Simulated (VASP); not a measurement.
## SrHg under changes of volume

One of the cells (31.551 Å³/atom); the others are scaled copies at fixed shape and fractional positions:

```
CELL_PARAMETERS angstrom
3.98119 0.00000 0.00000
0.00000 3.98119 0.00000
0.00000 0.00000 3.98119
ATOMIC_POSITIONS crystal
Hg 0.00000 0.00000 0.00000
Sr 0.50000 0.50000 0.50000
```

```yaml
Program: VASP 6.6.1
Functional: PBE
Potentials_or_basis: VASP PAW PBE potentials, release 64 (Hg, Sr_sv)
Cutoff: 520 eV
k_mesh: 7 × 7 × 7
Occupations: fermi-dirac, width 0.05 eV
Spin: no spin polarisation
```

| volume (Å³/atom) | energy over the lowest point (meV/atom) | pressure (GPa) |
| --- | --- | --- |
| 29.076 | ? | ? |
| 29.695 | 29.12 | 3.4 |
| 30.313 | 17.63 | 2.5 |
| 31.551 | 3.78 | 1.1 |
| 32.169 | 0.77 | 0.4 |
| 32.788 | 0.00 | -0.1 |

Q: What does the run at 29.076 Å³/atom give?

A: Energy over the lowest point 44.11 meV/atom; pressure 4.3 GPa.

Worked out: A Birch-Murnaghan fit of order 3 (a polynomial in V^(-2/3)) to the other rows has its minimum at 32.71 Å³/atom with B0 = V·E''(V) = 28 GPa and B' = 5.1. It gives 44.19 meV/atom at 29.076 Å³/atom, against the run's 44.11, and -dE/dV = 4.4 GPa, against 4.3.

Energies are extrapolated to zero smearing.

Timing: 6 timed runs behind this (PBE equation of state; inputs of 2 atoms) took 12 to 20 s of wall time each (median 15 s), on one MPI rank of Intel Xeon 6975P-C (Granite Rapids). Launch command: `mpirun -np 1 vasp_std > vasp.out`. The hosts were shared with other jobs, which can slow a run.
